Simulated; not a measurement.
**TiO2 with carbon replacing Ti: Gradients around a point defect**

Defect: carbon replacing Ti, neutral cell, 48 atoms; a supercell of TiO2 (space group Pbcn) built from a Materials Project structure (computed, not necessarily an observed phase), with the ions relaxed around the defect (PBE).

Space group C2 (No. 5); a = 13.3806, b = 11.0392, c = 9.0907 Å, β = 132.80°.

```
site  Wyckoff  site symmetry       x       y       z
   C       2a              2  0.5000  0.2939  0.0000
 Ti2       2b              2  0.0000  0.2169  0.5000
 Ti3       2a              2  0.5000  0.6911  0.0000
 Ti4       2b              2  0.5000  0.2115  0.5000
 Ti5       4c              1  0.2514  0.2849  0.0007
 Ti6       4c              1  0.2670  0.7910  0.5330
 Ti9       4c              1  0.2658  0.0506  0.7618
Ti11       4c              1  0.2479  0.5337  0.7469
Ti13       4c              1  0.4912  0.9631  0.2397
Ti14       4c              1  0.0062  0.9680  0.7372
 O17       4c              1  0.1653  0.1852  0.5475
 O18       4c              1  0.6797  0.1786  0.0578
 O19       4c              1  0.6652  0.1843  0.5500
 O20       4c              1  0.6648  0.6810  0.0520
 O21       4c              1  0.5677  0.2999  0.1733
 O22       4c              1  0.0849  0.3170  0.7210
 O23       4c              1  0.5796  0.8112  0.2115
 O24       4c              1  0.5805  0.3165  0.7190
 O33       4c              1  0.4113  0.0575  0.7858
 O34       4c              1  0.4173  0.5693  0.3090
 O35       4c              1  0.9152  0.0591  0.8002
 O36       4c              1  0.4153  0.0675  0.3027
 O37       4c              1  0.3344  0.9342  0.9665
 O38       4c              1  0.8372  0.9295  0.4804
 O39       4c              1  0.3359  0.4328  0.9716
 O40       4c              1  0.3323  0.9285  0.4663
```

One atom of each set is listed; the run and its k-mesh use a cell of 48 atoms with edges of 8.67, 8.67, 8.67 Å.

Level of theory: DFT, PBE, plane waves and PAW, scalar-relativistic, 420 eV cutoff, Γ-centred 3×3×3 k-points, Fermi–Dirac smearing 0.01 eV.

Conventions: |V_zz| ≥ |V_yy| ≥ |V_xx|, η = (V_xx − V_yy)/V_zz, C_Q = eQV_zz/h.

Moments used: Q(17O) = -25.58 mb; Q(47Ti) = 302.0 mb. A dash for C_Q marks nuclei without such a moment.

The last gradient column comes from a run on the pure host: its own cell of 12 atoms at the same lattice, PBE, 6×5×6 k-points, ions relaxed with PBE. Small differences can come from the two k-meshes. Its pressure is 4 GPa.

Task: What gradients do the nuclei at and around the defect feel?

Result: The run is not spin-polarised.

| site | atoms alike | distance (Å) | to the next image (Å) | V_zz (10²¹ V/m²) | η | C_Q (MHz) | V_zz (η) in the pure host |
| --- | --- | --- | --- | --- | --- | --- | --- |
| C | 1 | 0.00 | 8.67 | -3.02 | 0.03 | – | Ti 2.94 (0.41) |
| O21 | 2 | 1.17 | 7.79 | 9.06 | 0.12 | -5.60 | -2.74 (0.55) |
| O18 | 2 | 2.44 | 6.30 | 1.81 | 0.27 | -1.12 | -2.74 (0.55) |
| O39 | 2 | 2.54 | 6.14 | -2.96 | 0.47 | 1.83 | -2.74 (0.55) |
| O33 | 2 | 2.98 | 6.03 | 1.10 | 0.74 | -0.678 | -2.74 (0.55) |
| Ti14 | 2 | 3.11 | 6.39 | 4.86 | 0.38 | 35.5 | 2.94 (0.41) |
| O35 | 2 | 3.22 | 5.97 | -2.75 | 0.97 | 1.70 | -2.74 (0.55) |
| Ti5 | 2 | 3.33 | 6.38 | -3.08 | 0.53 | -22.5 | 2.94 (0.41) |
| O24 | 2 | 3.39 | 5.86 | -2.75 | 0.66 | 1.70 | -2.74 (0.55) |
| Ti9 | 2 | 3.54 | 5.93 | -3.04 | 0.59 | -22.2 | 2.94 (0.41) |
| Ti6 | 2 | 3.57 | 6.31 | 6.61 | 0.57 | 48.3 | 2.94 (0.41) |
| Ti11 | 2 | 3.62 | 5.89 | 3.18 | 0.41 | 23.2 | 2.94 (0.41) |
| Ti2 | 1 | 4.98 | 4.98 | -3.16 | 0.61 | -23.1 | 2.94 (0.41) |
| O23 | 2 | 5.32 | 5.52 | -2.66 | 0.78 | 1.65 | -2.74 (0.55) |

The nearest sites are listed, then the nearest (where missing) and the farthest of each element: 14 of 26 sites, with |V_zz| up to 4.37 on the others.

Against the pure host, among the host's own atoms, the gradient tensor moves most on O21 at 1.17 Å, by 8.16 along its most changed direction (V_zz from -2.74 to 9.06, now along another axis); on O23, the farthest listed (5.32 Å), it moves by 0.86. On O21, O18, O33, Ti5, Ti9, Ti6 and Ti2 the largest value lies along another axis than in the host, so the two V_zz can't be compared directly.

The impurity has 2 O at 1.17 Å, angle 174°; also 4 Ti at 3.11–3.33 Å. It stands 0.9 Å off the host's site.

The defect repeats with the cell of 48 atoms, so it feels its images. Ti2 and O23 lie about as near to a second image as to the first, so V_zz and η there (zeros too) aren't those beside a lone defect. The relaxation keeps the site symmetry 2 of the start, so the impurity can move only along its axis; a start off the site could end lower. The cell keeps the host's lattice, and with the defect in it the PBE pressure is 7 GPa. Where η is near 1 the sign of V_zz means little.

Cost: of two timed runs behind this (inputs of 12 to 48 atoms), the shorter needed 2.2 min of wall time and the longer 4 min, on 1 to 4 threads of AMD EPYC 9R45 (Zen 5) or Arm Neoverse N1. Launch command of the longer: `dft run input.yaml --threads 4 --pin off --max-ram 8192MiB --backend cpu --events-out ev --progress --plain --runs-dir out`. The machines were shared with other jobs. The program was a development build.
